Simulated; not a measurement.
**Two runs on Li**

The cell is COD entry 9008473, as deposited and not checked against the literature; nothing was relaxed.

First run: DFT, r2SCAN, all-electron LAPW, scalar-relativistic.

Command: `dft run input.yaml --threads 1 --pin off --max-ram 2048MiB --backend cpu --events-out ev --progress --plain --runs-dir out` The run took 2.1 s on 1 thread of Arm Neoverse V2 (shared host), peak memory 0.2 GiB.

```yaml
crystal:
  lattice:
    - [0.0, 2.202, 2.202]
    - [2.202, 0.0, 2.202]
    - [2.202, 2.202, 0.0]
  atoms:
    - { symbol: Li, position: [0.0, 0.0, 0.0] }
kpoints:
  mp_grid: { grid: [16, 16, 16] }
  band_path:
    path:
      - [0.0, 0.0, 0.0]
      - [0.5, 0.0, 0.5]
      - [0.625, 0.25, 0.625]
      - [0.375, 0.375, 0.75]
      - [0.0, 0.0, 0.0]
      - [0.5, 0.5, 0.5]
      - [0.5, 0.25, 0.75]
      - [0.5, 0.0, 0.5]
    npoints: 5
scf:
  occupations: { method: fermi_dirac, width: 0.05 }
hamiltonian:
  xc: r2scan
  pseudopotentials: { kind: all_electron, lapw: { basis_error: 0.0005 } }
output:
  forces: true
  stress: true
  eigenvalues: true
```

Result: converged; pressure -0.23 GPa; 5 SCF iterations.

A second input differs as follows:

```diff
@@ -21,4 +21,5 @@
 scf:
   occupations: { method: fermi_dirac, width: 0.05 }
+  max_iter: 2
 hamiltonian:
   xc: r2scan
```

Q: What is wrong with it, and what does the program do?

A: The fault is too few SCF iterations. The run did not converge (2 SCF iterations). The log ends:
```
Functional: x = r2scan, c = r2scan; τ floored in thin density (d = 2e-4 eV/Å³)
iter 1 solved again at ethr=2.96e-5 eV; its pass at ethr=1.00e-1 eV (dr2=8.88e-4 eV) is discarded
SCF iter   1: F=—  HF=-205.135746 eV  |F-HF|=—  |Δ(HF+E_count)|=         —  Δρ=1.95e-3  dr2=8.75e-4  dr2_τ=1.75e-4  ethr=2.96e-5  ⟨swp⟩=4.0  Hψ=7259  notcnv=0
preconditioner: auto → none  [metal: Δε(μ)=0.097 eV  Ē_g=11.058 eV  σ=0.050 eV  W_gap=0.41  n_scr=0 (ndim 8)  ℏωp=8.0 eV  f_vac=0.000  D(μ)=0.39/eV (n_scr^D=0)]
SCF iter   2: F=—  HF=-205.139155 eV  |F-HF|=—  |Δ(HF+E_count)|=   3.41e-3  Δρ=9.96e-4  dr2=2.24e-4  dr2_τ=4.90e-5  ethr=2.92e-5  ⟨swp⟩=2.0  Hψ=2470  notcnv=0
Error: did not converge after 2 iterations: onsite_residual = 8.12e-4 (threshold 1.00e-7), under the density mixer `msr1`, which `scf.mixing.algorithm: auto` chose by the deck's other keys (type `scf.mixing.algorithm: msr1` to keep it); raise `scf.max_iter`, which need not help a stalled SCF, or adjust the mixing (`scf.mixing`) or, under a smearing, its width (`scf.occupations.width`, in either direction: another width is another result); this SCF holds its density and magnetisation to the symmetry operations that it keeps, and cannot end on a state that breaks one of them: if the state sought breaks one, re-run with `crystal.symmetry.detect: false`, without `crystal.symmetry.time_reversal: true`, on a non-collinear deck whose state breaks time reversal, with `crystal.symmetry.time_reversal: false` beside it (there exact exchange or a DFT+U term alone can polarise the run; a magnetic state wants starting moments), where the deck allows it (that run may end on another state, and need not converge either) — the other mixer that `auto` picks from is left to try (`scf.mixing.algorithm: broyden`); it can need more iterations, either can converge an SCF that the other leaves open, and the two can end on different states; the input reference at `scf.mixing.algorithm` says more, and from which start to try it
```
